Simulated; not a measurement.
**NbRu: equation of state with r2SCAN**

NbRu:

```
CELL_PARAMETERS angstrom
3.00000 0.00000 0.00000
0.00000 3.00000 0.00000
0.00000 0.00000 3.38000
ATOMIC_POSITIONS crystal
Ru 0.50000 0.50000 0.50000
Nb 0.00000 0.00000 0.00000
```

```json
{
  "Program": "unnamed code",
  "Task": "equation of state",
  "Functional": "r2SCAN",
  "Potentials or basis": "all-electron LAPW, scalar-relativistic",
  "Basis error allowed": "0.001 eV/atom",
  "k mesh": "9 × 9 × 8",
  "Occupations": "fermi-dirac, width 0.05 eV",
  "Spin": "no spin polarisation"
}
```

```yaml
Equilibrium_volume: 15.78 Å³/atom
Bulk_modulus_at_fixed_shape_and_positions: 247 GPa
Pressure_derivative_of_the_bulk_modulus: 4.1
```

Energy against volume, from the lowest point:
```
volume (Å³/atom)  energy (meV/atom)
          14.297             127.33
          14.602              77.65
          14.906              41.27
          15.210              16.95
          15.514               3.53
          15.818               0.00
          16.123               5.40
```

All runs of the series together: 4.2 min on 1 thread of Arm Neoverse V1, with other jobs on the host.

Caveat: the cell was scaled at fixed shape and fractional positions, which overstates the stiffness of a crystal with free parameters, most of all of layers and chains.
